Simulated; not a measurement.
**BaGaGeH: computed properties**

Method: DFT r2SCAN, scalar-relativistic, plane waves, PAW.

Cutoff 500 eV; k points 12×12×8 on the computed 4-atom cell (Γ-centred); Gaussian smearing, width 0.02 eV; no spin polarisation.

The structure is relaxed at this level of theory with its symmetry kept. Whether it is the stable form of this composition wasn't checked.

```
Ba Ga Ge H
1.0
     4.32714    0.00000    0.00000
    -2.16357    3.74741    0.00000
     0.00000    0.00000    5.25127
Ba Ga Ge H
1 1 1 1
Direct
  0.33333 0.66667 0.00241
  0.00000 0.00000 0.55007
  0.66667 0.33333 0.44964
  0.00000 0.00000 0.87778
```

- Space group: P3m1 (No. 156)
- Volume per atom: 21.29 Å³
- Formation energy from the elements' standard states (uncorrected): -0.617 eV/atom
- Generalised Kohn–Sham band gap: 0.57 eV, indirect from (-0.005, 0.000, -0.500) to A
- Löwdin character of the top 1 eV of the valence band: Ge 4p 66 %, Ga 4p 12 %, unprojected 8 %
- Electron masses at the edge by Cartesian direction of the standard setting (m_e; degenerate bands sorted by energy; no spin-orbit coupling): x: 0.032; y: 0.032; z: 0.29
- Hole masses at the edge by Cartesian direction of the standard setting (m_e; degenerate bands sorted by energy; no spin-orbit coupling): x: 0.86, 0.23; y: 0.91, 0.24; z: 1.1, 1.1
- Bader charges (e): Ba (1 in the cell) 1.31, Ga (1 in the cell) 0.27, Ge (1 in the cell) -0.99, H (1 in the cell) -0.58

Spin-orbit coupling is left out, which matters for the bands of heavy elements.

Cost: 3 runs of about 7.4 core-minutes in all, on Arm Neoverse V1 (shared hosts).